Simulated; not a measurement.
# K2Se (Fm-3m): G0W0 against its settings

A 3-atom cell of K2Se (Fm-3m) from a materials database, relaxed with r2SCAN; one-shot G0W0 without spin-orbit coupling. No spin polarisation and no zero-point or thermal motion.

```
K Se
1.0
     0.00000    3.84048    3.84048
     3.84048    0.00000    3.84048
     3.84048    3.84048    0.00000
K Se
2 1
Direct
  0.25000 0.25000 0.25000
  0.75000 0.75000 0.75000
  0.00000 0.00000 0.00000
```

Gaps are read over the mesh points alone. G0W0 here is at a finite number of bands, screening cutoff and k mesh, not at the basis limit.

| start | potentials | frequency model | mesh | empty bands | screening cutoff (eV) | Kohn-Sham gap (eV) | G0W0 gap (eV) |
| --- | --- | --- | --- | --- | --- | --- | --- |
| r2SCAN | PAW | contour deformation | 4×4×4 | 338 | 120 | 2.54 | 3.86 |
| r2SCAN | PAW | contour deformation | 4×4×4 | 839 | 220 | 2.54 | 3.95 |
| r2SCAN | PAW | contour deformation | 4×4×4 | 1542 | 300 | 2.54 | 3.97 |
| HSE06 | PAW | contour deformation | 4×4×4 | 839 | 220 | 3.01 | 4.26 |
| PBE | PAW | contour deformation | 4×4×4 | 839 | 220 | 2.15 | 3.72 |
| PBE0 | PAW | contour deformation | 4×4×4 | 839 | 220 | 3.69 | 4.51 |
| r2SCAN | PAW | Godby-Needs pole | 4×4×4 | 839 | 220 | 2.54 | 3.96 |
| r2SCAN | PAW | contour deformation | 6×6×6 | 184 | 80 | 2.54 | 3.74 |
| r2SCAN | norm-conserving | contour deformation | 4×4×4 | 839 | 220 | 2.55 | 3.95 |

G0W0 moves the gap on the mesh from 2.54 eV (r2SCAN) to 3.97 eV (X to Γ). Renormalisation factors Z lie between 0.76 and 0.83.

Raising bands and cutoff together moves the gap by +0.09 eV (120 to 220 eV), then +0.02 eV (220 to 300 eV); the last step is small, which bounds nothing strictly. Starting from HSE06 (3.01 eV against r2SCAN's 2.54 eV) gives 4.26 eV, +0.31 eV from G0W0@r2SCAN at the same screening cutoff. Starting from PBE (2.15 eV against r2SCAN's 2.54 eV) gives 3.72 eV, -0.23 eV from G0W0@r2SCAN at the same screening cutoff. Starting from PBE0 (3.69 eV against r2SCAN's 2.54 eV) gives 4.51 eV, +0.56 eV from G0W0@r2SCAN at the same screening cutoff. The Godby-Needs plasmon pole differs from contour deformation by +0.01 eV. Norm-conserving potentials (wave cutoff 1240 eV against 500 eV) shift the quasiparticle gap by 0.00 eV and the r2SCAN gap by +0.01 eV. r2SCAN runs take a wave cutoff of 500 eV.

Time and hardware: 9 timed runs behind this (inputs of 3 atoms) needed 7.7 to 68 s of wall time each (median 28 s), on one NVIDIA H100 GPU, with 2 threads of AMD EPYC 7R13 (Zen 3). The hosts were shared, and the program was a development build.
